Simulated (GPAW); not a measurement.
# Pb (C2/m) in GPAW: equation of state with r2SCAN

Aim: the equation of state of Pb with r2SCAN.

Program: GPAW 26.7.0. These are calculated values, not measurements. Logs are shortened: lines on timing, memory, paths and dates and some standing lists are left out, and cuts for length are marked. The log counts tension as positive stress, the text compression.

## Step 1: The crystal as given

Symmetry: C2/m, No. 12, monoclinic system. The conventional cell has a = 6.077 Å, b = 3.501 Å, c = 6.452 Å, α = 90.00°, β = 109.14°, γ = 90.00°. Pb (site symmetry m) has 10 Pb at 3.34 to 3.51 Å as nearest neighbours.

This isn't the form of Pb at room conditions, which is fcc.

## Step 2: Equation of state, r2SCAN

run.py

```python
from ase import Atoms
from ase.eos import EquationOfState
from ase.io import Trajectory
from ase.units import GPa
from ase.parallel import parprint
from gpaw import GPAW, PW

atoms = Atoms(['Pb', 'Pb'],
              cell=[[3.0386068135, -1.75031996, 0.0],
                    [3.0386068135, 1.75031996, 0.0],
                    [-2.1154626375, 0.0, 6.0952248674]],
              scaled_positions=[[0.90850841, 0.90850841, 0.7262922],
                                [0.09149159, 0.09149159, 0.2737078]],
              pbc=True)

traj = Trajectory('eos.traj', 'w')
volumes, energies = [], []
for x in [0.94, 0.96, 0.98, 1.0, 1.02, 1.04, 1.06]:
    a = atoms.copy()
    a.set_cell(atoms.cell * x**(1 / 3), scale_atoms=True)
    calc = GPAW(mode=PW(600),
                xc='MGGA_X_R2SCAN+MGGA_C_R2SCAN',
                kpts={'size': (6, 6, 3), 'gamma': True},
                occupations={'name': 'fermi-dirac', 'width': 0.05},
                nbands=24,
                convergence={'density': 1e-05, 'energy': 1e-05},
                maxiter=150,
                txt=f'eos-{x:.2f}.txt')
    a.calc = calc
    energies.append(a.get_potential_energy(force_consistent=True))
    volumes.append(a.get_volume())
    p = -a.get_stress()[:3].mean() / GPa
    calc.write(f'eos-{x:.2f}.gpw')
    traj.write(a)
    parprint(f'{x:.2f} {volumes[-1]:10.4f} A^3 {energies[-1]:14.6f} eV {p:9.3f} GPa', flush=True)

v0, e0, B = EquationOfState(volumes, energies, eos='birchmurnaghan').fit()
parprint(f'V0 = {v0:.4f} A^3, E0 = {e0:.6f} eV, B0 = {B / GPa:.2f} GPa')
```

Potentials or basis: GPAW PAW data sets (gpaw-data 1.2.1), pw.

Run with:

```bash
$ OMP_NUM_THREADS=1 mpirun -n 4 gpaw python run.py
```

Log:

```text
__  _  _
 | _ |_)|_||  |
 |__||  | ||/\| - 26.7.0

Input parameters:
  mode=PW(ecut=600.0),
  convergence={'density': 1e-05, 'energy': 1e-05},
  kpts=MonkhorstPack(size=(6, 6, 3), gamma=True),
  maxiter=150,
  nbands=24,
  occupations=Occupations(name='fermi-dirac', width=0.05),
  xc=XC(name='MGGA_X_R2SCAN+MGGA_C_R2SCAN')

Diagonalizing LCAO Hamiltonian
Converting LCAO to pw mode

                 Pb

       Pb

Atoms  # Å, Bohr magnetons
|   | symbol |         x |         y |        z |    initial magnetic moments |
|---|--------|-----------|-----------|----------|-----------------------------|
| 0 |     Pb |  3.930901 | -0.000000 | 4.367084 | ( 0.0000,  0.0000,  0.0000) |
| 1 |     Pb | -0.022694 | -0.000000 | 1.645763 | ( 0.0000,  0.0000,  0.0000) |

Unit cell  # Å
| periodic |         x |         y |        z |  lengths |     angles |
|----------|-----------|-----------|----------|----------|------------|
|      yes |  2.997540 | -1.726664 | 0.000000 | 3.459279 | 106.506081 |
|      yes |  2.997540 |  1.726664 | 0.000000 | 3.459279 | 106.506081 |
|      yes | -2.086872 |  0.000000 | 6.012847 | 6.364696 |  59.886219 |

Number of symmetries: 4
Symmetry operations  # r_c * U_cc + t_c -> r_c
|   | kind |            matrix            |
|---|------|------------------------------|
| 0 |  E   |  1, 0, 0,  0, 1, 0,  0, 0, 1 |
| 1 |  σ   |  0, 1, 0,  1, 0, 0,  0, 0, 1 |
| 2 |  C2  |  0,-1, 0, -1, 0, 0,  0, 0,-1 |
| 3 |  i   | -1, 0, 0,  0,-1, 0,  0, 0,-1 |

BZ-sampling:
  Number of BZ points: 108
  Number of IBZ points: 34

  Monkhorst-Pack size: [6, 6, 3]
  Monkhorst-Pack shift: [0.08333333333333333, 0.08333333333333333, 0.0]

K-points  # in reciprocal-cell coordinates
|     |                                coordinates |     weight |
|-----|--------------------------------------------|------------|
|   0 | (  0.00000000,   0.00000000,   0.00000000) | 0.00925926 |
|   1 | (  0.00000000,   0.00000000,   0.33333333) | 0.01851852 |
|   2 | (  0.16666667,  -0.16666667,   0.00000000) | 0.01851852 |
|   3 | (  0.16666667,  -0.16666667,   0.33333333) | 0.03703704 |
|   4 | (  0.16666667,   0.00000000,  -0.33333333) | 0.03703704 |
|   5 | (  0.16666667,   0.00000000,   0.00000000) | 0.03703704 |
|   6 | (  0.16666667,   0.00000000,   0.33333333) | 0.03703704 |
|   7 | (  0.16666667,   0.16666667,  -0.33333333) | 0.01851852 |
|   8 | (  0.16666667,   0.16666667,   0.00000000) | 0.01851852 |
|   9 | (  0.16666667,   0.16666667,   0.33333333) | 0.01851852 |
| ... |                                            |            |
|  33 | (  0.50000000,   0.50000000,   0.33333333) | 0.01851852 |

Plane wave coefficients: 2094
Cutoff: 600.0 eV

Spin-components: 1 (collinear spins)
Bands:           24
Projectors:      12
Spin-degeneracy: 2
Datatype:        complex128

Parallelization:
  kpt:    4
  domain: 1
  band:   1

Density:
  Valence electrons: 28.0
  Components: 1
  Grid points: [20 20 36]
  Charge: 0.0  # |e|

Potential:
  Grid points: [20 20 36]

species:
  Pb:
    name:    Lead
    Z:       82.0
    valence: 14
    core:    68
    charge:  0.0  # [|e|]
    compensation charges:
      type: gauss
      rc: 0.38  # [Å]
      lmax: 2
    cutoffs:
      filter: 2.36  # [Å]
      core: 2.43  # [Å]
    projectors
    | kind |    occ | energy [eV] | rcut [Å] |
    |------|--------|-------------|----------|
    |   6s |  2.000 |     -11.969 |    1.259 |
    |   6p |  2.000 |      -3.506 |    1.275 |
    |   5d | 10.000 |     -21.211 |    1.217 |
    |    s |        |      15.243 |    1.259 |
    |    p |        |      23.705 |    1.275 |
    |    d |        |       6.001 |    1.217 |

    Using partial waves for Pb as LCAO basis

Reference energy: -1134548.926728  # eV

eigensolver:
  PPCG
  Converge bands: occupied
  niter=2

density mixing:
  MSR1-Mixer
  Pratt-step length: 0.05
  Maximum mixing coefficient: 0.75
  Old densities: 10
  SVD Regularization: 0.005
  Good broyden scale: 1.0
  Trust region scale: 1.0
  Backstep threshold: 4.0
  History deletion threshold: 6.0
  Fourier metric: weight=20.0, sigma=0.015

occupation numbers:
  Fermi-Dirac:
    width: 0.0500  # eV

poisson solver:
  ecut: 4800.0  # eV

xc functional:
  name: MGGA_X_R2SCAN+MGGA_C_R2SCAN with 2 nearest neighbor stencil

convergence criteria:
- Maximum integral of absolute [dens]ity change: 1e-05 electrons / valence electron
- Maximum [total energy] change in last 3 cyles: 1e-05 eV / valence electron
- Maximum integral of absolute [eigenst]ate change: 4e-08 eV^2 / valence electron
maximum number of iterations: 150

SCF iterations
|iter     | |      energy | eigst |  dens |
|---------|-|-------------|-------|-------|
|iter:   1| |  -45.913856 | -0.05 |       |
|iter:   2| |  -41.051556 | -0.94 | -1.80 |
|iter:   3| |  -41.054019 | -2.52 | -1.85 |
|iter:   4| |  -41.065149 | -2.75 | -1.92 |
|iter:   5| |  -41.076953 | -2.71 | -2.12 |
|iter:   6| |  -41.078825 | -3.93 | -2.38 |
|iter:   7| |  -41.080271 | -4.04 | -2.57 |
|iter:   8| |  -41.080561 | -4.88 | -2.96 |
|iter:   9| |  -41.080680 | -5.49 | -3.10 |
|iter:  10| |  -41.080807c| -5.30 | -3.14 |
|iter:  11| |  -41.080900c| -5.46 | -3.18 |
|iter:  12| |  -41.081064c| -4.45 | -3.26 |
|iter:  13| |  -41.081090c| -5.20 | -3.49 |
|iter:  14| |  -41.081090c| -6.82 | -4.34 |
|iter:  15| |  -41.081090c| -7.88c| -4.89 |
|iter:  16| |  -41.081090c| -7.94c| -5.35c|

Converged in 16 steps
Energy contributions relative to reference atoms: (reference = -1134548.926728)

Energy contributions:
  Kinetic:          34.938093
  Coulomb:         -33.656637
  Zero:              0.001955
  External:          0.000000
  Xc:              -42.357151
  Entropy:          -0.014698
  Spinorbit:         0.000000
  ----------------------------
  Free energy:     -41.088439
  Extrapolated:    -41.081090

dipole moment: (0.000006, -0.000000, 0.000009)  # |e|*Ang

Fermi level: 7.256
Eigenvalues  # (at kpt = [0.000, 0.000, 0.000])
| band index |      eig [eV] | occ [0-2] |
|------------|---------------|-----------|
|          0 |       -10.624 |     2.000 |
|        ... |               |           |
|          5 |       -10.471 |     2.000 |
|          6 |       -10.323 |     2.000 |
|          7 |       -10.317 |     2.000 |
|          8 |       -10.271 |     2.000 |
|          9 |       -10.263 |     2.000 |
|         10 |        -5.022 |     2.000 |
[... 8 lines left out ...]
|         19 |        17.739 |     0.000 |
|         20 |        18.052 |     0.000 |
|        ... |               |           |
|         23 |        20.091 |     0.000 |

No gap
No difference between direct/indirect transitions

Stress tensor  # eV/Ang^3
|         x |         y |         z |
|-----------|-----------|-----------|
| -0.001468 |  0.000000 | -0.000277 |
|  0.000000 | -0.006262 |  0.000000 |
| -0.000277 |  0.000000 | -0.017617 |

# Writing to eos-0.96.gpw (mode='')
```

stdout:

```text
0.94    60.9452 A^3     -41.073164 eV     2.431 GPa
0.96    62.2419 A^3     -41.088439 eV     1.354 GPa
0.98    63.5386 A^3     -41.095574 eV     0.396 GPa
1.00    64.8353 A^3     -41.095319 eV    -0.454 GPa
1.02    66.1320 A^3     -41.088579 eV    -1.208 GPa
1.04    67.4287 A^3     -41.076188 eV    -1.872 GPa
1.06    68.7254 A^3     -41.058674 eV    -2.452 GPa
V0 = 64.1364 A^3, E0 = -41.096290 eV, B0 = 42.15 GPa
```

eos-0.98.txt:

```text
SCF iterations
|iter     | |      energy | eigst |  dens |
|---------|-|-------------|-------|-------|
|iter:   1| |  -45.932911 | -0.07 |       |
|iter:   2| |  -41.058284 | -0.93 | -1.80 |
|iter:   3| |  -41.060558 | -2.51 | -1.85 |
|iter:   4| |  -41.071941 | -2.75 | -1.92 |
|iter:   5| |  -41.083893 | -2.71 | -2.12 |
[... 40 lines left out ...]
|         10 |        -5.109 |     2.000 |
[... 8 lines left out ...]
|         19 |        17.337 |     0.000 |
|         20 |        17.732 |     0.000 |
|        ... |               |           |
|         23 |        19.712 |     0.000 |

No gap
No difference between direct/indirect transitions

Stress tensor  # eV/Ang^3
|         x |         y |         z |
|-----------|-----------|-----------|
|  0.004021 |  0.000000 | -0.000442 |
|  0.000000 | -0.000764 |  0.000000 |
| -0.000442 |  0.000000 | -0.010679 |

# Writing to eos-0.98.gpw (mode='')
```

Wall time 3.3 min (4 MPI ranks of Arm Neoverse V2, shared host); peak memory 0.71 GiB.

Results:

* Equilibrium volume: 32.07 Å³/atom (rough: see the caveat)
* Bulk modulus at fixed shape and positions: 42 GPa (rough)

Energy against volume, from the lowest point:
```tsv
volume (Å³/atom)	energy (meV/atom)
30.473	11.20
31.121	3.57
31.769	0.00
32.418	0.13
33.066	3.50
33.714	9.69
34.363	18.45
```

Caveat: the cell was scaled at fixed shape and fractional positions, which overstates the stiffness of a crystal with free parameters, most of all of layers and chains; the PAW data sets were made with another functional, which shifts forces and pressure a little. Spin-orbit coupling is left out, which matters for the levels of Pb.
